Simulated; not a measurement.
# AlP: random displacements

Computed with DFT PBE, scalar-relativistic, plane waves, PAW. The runs took a 420 eV cutoff, a Γ-centred 12×12×4 mesh and Gaussian smearing (0.05 eV). No spin polarisation. Energies are free energies at this smearing, counted from the undisturbed cell; pressure is positive in compression.

The undisturbed cell (relaxed at this level; this wurtzite form isn't the usual structure):

```
Al P
1.0
     3.88762    0.00000    0.00000
    -1.94381    3.36678    0.00000
     0.00000    0.00000    6.38084
Al P
2 2
Direct
  0.33333 0.66667 0.00005
  0.66667 0.33333 0.50005
  0.33333 0.66667 0.37495
  0.66667 0.33333 0.87495
```

The atoms are displaced (Å, in the unstrained cell):

```csv
atom,ux,uy,uz
Al1,0.011,0.044,-0.029
Al2,0.018,0.023,-0.052
P3,0.043,0.008,0.030
P4,-0.072,-0.076,0.051
```

The cell is not strained.

Q: What are the energy change, the stress and the forces?

A: ΔE = 44.1 meV/atom; stress (xx, yy, zz, yz, xz, xy; compression positive) (0.22, 3.88, -2.04, -1.39, -0.21, -1.69) GPa; gap on the mesh 1.60 eV.
| atom | Fx (eV/Å) | Fy | Fz |
| --- | --- | --- | --- |
| Al1 | -0.57 | -1.35 | 0.67 |
| Al2 | 0.21 | -0.24 | 0.79 |
| P3 | -0.31 | 0.17 | -0.53 |
| P4 | 0.66 | 1.41 | -0.94 |

Cost: 1 run of about 0.34 core-minutes, on Intel Xeon Platinum 8488C (Sapphire Rapids) (shared hosts).